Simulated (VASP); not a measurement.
# GaCuSe2: single point with PBE

GaCuSe2:

```
CELL_PARAMETERS angstrom
3.77442 0.00000 0.00000
0.00000 3.77442 0.00000
0.00000 0.00000 5.26589
ATOMIC_POSITIONS crystal
Ga 0.50000 0.50000 0.50000
Cu 0.00000 0.00000 0.00000
Se 0.00000 0.00000 0.50000
Se 0.50000 0.50000 0.00000
```

Measurements of this composition are mostly on another form, of space group No. 122.

```yaml
Program: VASP 6.6.1
Task: single point
Functional: PBE
Potentials_or_basis: VASP PAW PBE potentials, release 64 (Ga_d, Cu, Se)
Cutoff: 520 eV
k_mesh: 4 × 4 × 3
Occupations: fermi-dirac, width 0.1 eV
Spin: no spin polarisation
```

| Item | Value |
| --- | --- |
| Pressure | 1.0 GPa |
| Band gap on the k mesh | none (metal or under the smearing width) |

Stress tensor (GPa, compression positive):
```
0.42 0.00 0.00
0.00 0.42 0.00
0.00 0.00 2.08
```

Levels at points of the mesh, in eV from the Fermi level:
| k point | band 15 | band 16 | band 17 | band 18 | band 19 | band 20 | band 21 | band 22 |
| --- | --- | --- | --- | --- | --- | --- | --- | --- |
| (0.00, 0.00, 0.00) | -2.27 | -2.11 | -1.08 | -0.88 | -0.88 | 1.35 | 4.27 | 8.02 |
| (0.50, 0.00, 0.00) | -1.87 | -1.86 | -1.47 | 0.34 | 1.83 | 2.44 | 3.78 | 5.56 |
| (0.50, 0.50, 0.00) | -2.45 | -2.45 | -2.20 | -2.07 | -1.93 | 0.49 | 4.58 | 4.58 |

It took 12 s on 1 thread of AMD EPYC 9R45 96-Core Processor (Zen 5) (shared host), peak memory 0.15 GiB.

Caveat: the k mesh is coarse (spacing up to 0.42 Å⁻¹), so the values aren't converged; the run has no spin polarisation. With open d or f shells a metallic result of PBE can be an artefact of self-interaction; +U or a hybrid may open a gap.
